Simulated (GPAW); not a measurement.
TiRh3:

```
CELL_PARAMETERS angstrom
3.82200 0.00000 0.00000
0.00000 3.82200 0.00000
0.00000 0.00000 3.82200
ATOMIC_POSITIONS crystal
Rh 0.50000 0.50000 0.00000
Rh 0.50000 0.00000 0.50000
Rh 0.00000 0.50000 0.50000
Ti 0.00000 0.00000 0.00000
```

| Property | Result |
| --- | --- |
| Program | GPAW 26.7.0 |
| Task | single point |
| Functional | PBEsol |
| Potentials or basis | PAW data sets generated in the run's folder for this functional |
| Cutoff | 600 eV |
| Basis | pw |
| k mesh | 7 × 7 × 7 |
| Occupations | fermi-dirac, width 0.05 eV |
| Spin | no spin polarisation |

On this cell: pressure -2.8 GPa; largest force zero by symmetry; band gap on the k mesh none (metal or under the smearing width).

The same run follows on a disturbed copy (atoms moved at random, drawn with an rms of 0.05 Å):

```xyz
4
Lattice="3.8220 0.0000 0.0000 0.0000 3.8220 0.0000 0.0000 0.0000 3.8220" Properties=species:S:1:pos:R:3 pbc="T T T"
Rh    1.9154    1.8627    0.0067
Rh    1.8975    0.0127    1.9029
Rh   -0.0280    1.8918    1.9238
Ti   -0.0093   -0.0105    0.0156
```

Task: What changes?

Result: The energy (extrapolated to zero smearing) moves by +5.0 meV/atom; pressure -2.5 GPa; largest force 0.520 eV/Å; band gap on the k mesh none (metal or under the smearing width).

Forces on the atoms (eV/Å):
```
Rh  -0.221  0.436 -0.040
Rh  -0.042 -0.493  0.158
Rh   0.256  0.143 -0.054
Ti   0.007 -0.086 -0.064
```

Stress tensor (GPa, compression positive):
```
-2.51  0.02 -0.03
 0.02 -2.52 -0.16
-0.03 -0.16 -2.44
```

Of two timed runs behind this (PBEsol single point; inputs of 4 atoms), the shorter took 46 s of wall time and the longer 6.1 min, on one thread of Arm Neoverse V2. The hosts were shared with other jobs.
